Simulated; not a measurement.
Starting structure, 1 COS a cell, upright, over a hollow Zr-Zr-Zr site (Zr, P6_3/mmc (No. 194), (1 0 0) face):

```
CELL_PARAMETERS angstrom
6.37101 0.00000 0.00000
0.00000 5.11009 0.00000
0.00000 0.00000 27.28593
ATOMIC_POSITIONS crystal
Zr 0.50000 0.75000 0.29319
Zr 0.00000 0.75000 0.29319
Zr 0.75000 0.25000 0.32689
Zr 0.25000 0.25000 0.32689
Zr 0.75000 0.75000 0.39430
Zr 0.25000 0.75000 0.39430
Zr 0.00000 0.25000 0.42770
Zr 0.50000 0.25000 0.42770
Zr 0.00000 0.75000 0.49386
Zr 0.50000 0.75000 0.49386
Zr 0.25000 0.25000 0.52481
Zr 0.75000 0.25000 0.52481
O 0.00000 0.08333 0.73110
C 0.00000 0.08333 0.68575
S 0.00000 0.08333 0.62669
```

Theory: DFT PBE+D3(BJ), scalar-relativistic, plane waves, PAW. Cutoff 420 eV; k points 3×4×1 on the computed 15-atom cell (Γ-centred); Gaussian smearing, width 0.10 eV; no spin polarisation. A dipole correction removes the field between periodic images along c.

Atoms 1, 2, 3, 4, 5, 6 (counted from 1) are held. The cell is fixed. Force threshold 0.04 eV/Å.

Q: Where does it end?

A: The energy falls by 2.627 eV in 24 steps, to:

```
Zr O C S
1.0
     6.37101    0.00000    0.00000
     0.00000    5.11009    0.00000
     0.00000    0.00000   27.28593
Zr O C S
12 1 1 1
Direct
  0.50000 0.75000 0.29319
  0.00000 0.75000 0.29319
  0.75000 0.25000 0.32689
  0.25000 0.25000 0.32689
  0.75000 0.75000 0.39430
  0.25000 0.75000 0.39430
  0.00000 0.24697 0.42840
  0.50000 0.25949 0.42644
  0.00000 0.75838 0.50058
  0.50000 0.76868 0.48937
  0.25216 0.26018 0.52652
  0.74784 0.26018 0.52652
  0.00000 0.36627 0.71077
  0.00000 0.47830 0.67479
  0.00000 0.03066 0.58237
```

The end is the local minimum or symmetric point that this start leads to. The slab is only 6.4 Å thick, so the energy isn't converged with thickness.

Cost: 1 run of about 27 core-minutes, on Arm Neoverse V2 (shared hosts).